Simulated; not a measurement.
Charge transition levels of the N on the O site in Ga2O3, term by term

All numbers below come from DFT PBE, scalar-relativistic, plane waves, PAW. Run with 420 eV cutoff, 2×2×2 k-mesh, shifted by half a step, Gaussian smearing of 0.01 eV, collinear spin in charge 0 alone.

Host crystal, relaxed:

```yaml
crystal:
  lattice:
    - [2.52881, 1.46001, 4.54087]
    - [-2.52881, 1.46001, 4.54087]
    - [0.00000, -2.92002, 4.54087]
  atoms:
    - { symbol: Ga, position: [0.85584, 0.85584, 0.85584] }
    - { symbol: Ga, position: [0.64416, 0.64416, 0.64416] }
    - { symbol: Ga, position: [0.14416, 0.14416, 0.14416] }
    - { symbol: Ga, position: [0.35584, 0.35584, 0.35584] }
    - { symbol: O, position: [0.75000, 0.44687, 0.05313] }
    - { symbol: O, position: [0.44687, 0.05313, 0.75000] }
    - { symbol: O, position: [0.05313, 0.75000, 0.44687] }
    - { symbol: O, position: [0.25000, 0.55313, 0.94687] }
    - { symbol: O, position: [0.94687, 0.25000, 0.55313] }
    - { symbol: O, position: [0.55313, 0.94687, 0.25000] }
```

The N on the O site was set at (0.750, 0.447, 0.053) of the host cell, in a supercell of 40 sites (402 Å³), relaxed at fixed cell in each charge q, from a start with the atoms near it displaced at random. In charge +1 some atom moved by up to 1.0 Å, so the relaxed defect can differ in kind from the start: near the site, 2 Ga at 1.95 Å, 2 Ga at 2.10 Å became 1 O at 1.61 Å, 1 Ga at 1.94 Å, 1 Ga at 2.02 Å (charge +1). The host's Kohn–Sham gap is 2.40 eV and its static dielectric constant 16.4 (mean). For each charge: the supercell's free energy over the neutral one with q electrons exchanged at the valence band top, F(q) − F(0) + qE_v; the image-charge term; and the term that aligns the potential far from the defect with the host's.

| q | F(q) − F(0) + qE_v (eV) | image charge (eV) | alignment (eV) |
| --- | --- | --- | --- |
| +1 | -0.564 | 0.172 | -0.016 |
| 0 | 0.000 | 0.000 | 0.000 |
| -1 | 0.906 | 0.172 | -0.035 |

Question: Add the terms and find the levels between neighbouring charges, ε(q/q′) = [A(q′) − A(q)]/(q − q′), with and without the two corrections.

Answer: A(q): -0.408 eV for +1, 0.000 eV for 0, 1.043 eV for -1.
| level | corrected (eV over E_v) | uncorrected (eV) |
| --- | --- | --- |
| (+1/0) | 0.41 | 0.56 |
| (0/-1) | 1.04 | 0.91 |

As a check, a point charge in a simple cubic cell of this volume has q²αe²/(2εL) = 0.169 q² eV (e² = 14.40 eV Å, α = 2.837, L = 7.38 Å); the shape of the real cell and the anisotropy of ε can change it somewhat. The term grows as q², so it pushes donor levels down and acceptor levels up. The program doubts the alignment for q = -1, so levels beside it are uncertain by about that term.

Question: Which of these charges is lowest with the Fermi level at the valence band top, at mid-gap and at the conduction band bottom?

Answer: The line A(q) + qE_F that lies lowest gives the charge: +1 at E_F = 0.00 eV, -1 at E_F = 1.20 eV, -1 at E_F = 2.40 eV. Charges beyond those computed could lie lower near the band edges.

Question: The neutral defect forms at 4.87 eV with atoms taken from and returned to the elements. What are the formation energies at those three Fermi levels, and what share of sites would hold the defect at 1200 K with E_F at mid-gap, if the host still stood at that temperature?

Answer: E_f = E_f(0) + A(q) + qE_F = 4.46, 4.71, 3.51 eV. In the dilute limit the share is exp(−E_f/k_BT) = exp(−4.707/0.1034) = 1.7×10⁻²⁰, leaving out degeneracy and vibrational entropy. Both elements stand at their elemental potentials, a limit that the host or competing compounds often put out of reach. The small cell and the narrow Kohn–Sham gap leave errors of tenths of an eV or more, which change the share by orders of magnitude.

This form isn't the usual stable structure of the compound.

Timing: 7 of the runs behind this (inputs of 2 to 40 atoms) took 3.1 s to 3.2 min of wall time each (median 39 s), on 1 to 4 threads of Arm Neoverse V2 or Intel Xeon Platinum 8124M (Skylake/Cascade Lake), where recorded. For example: PBE single point, 3.1 s on 4 threads; PBE relaxation (3 runs), 63 s to 3.2 min each on 4 threads. Launch command of the longest: `dft run input.yaml --threads 4 --pin off --max-ram 10240MiB --backend cpu --events-out ev --progress --plain --runs-dir out`. The times give a sense of scale, and aren't a controlled comparison. Some machines were shared with other jobs. The program was a development build.
